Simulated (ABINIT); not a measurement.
The system is K2Se.

```
CELL_PARAMETERS angstrom
0.00000 3.83800 3.83800
3.83800 0.00000 3.83800
3.83800 3.83800 0.00000
ATOMIC_POSITIONS crystal
Se 0.00000 0.00000 0.00000
K 0.75000 0.75000 0.75000
K 0.25000 0.25000 0.25000
```

Base run:

```yaml
Program: ABINIT 10.8.3 (patched build)
Functional: HSE06
Potentials_or_basis: SG15 NC PBE v1.2
Cutoff: 381 eV
k_mesh: 4 × 4 × 4
Occupations: fixed
Spin: no spin polarisation
```

Its results: band gap on the k mesh 2.93 eV, indirect (least direct gap 3.05 eV).

Q: The run is repeated on the same cell with these changes: functional from HSE06 to PBEsol. What comes out?

A: Band gap on the k mesh 2.03 eV, indirect (least direct gap 2.17 eV).

HSE06 gives the wider gap, since exact exchange removes part of the self-interaction.

Caveats: Libxc's HSE differs a little from that of other programs (some runs).

A k mesh can miss the band edges.

Wall times with 3 atoms in the input: PBEsol single point, 1.9 s; HSE06 single point, 6.4 min. They ran on 8 MPI ranks of Arm Neoverse V2. Launch command: `mpirun --bind-to none -np 8 abinit run.abi > log 2>&1`. This isn't a like-for-like benchmark. The hosts were shared, so the times are rough.
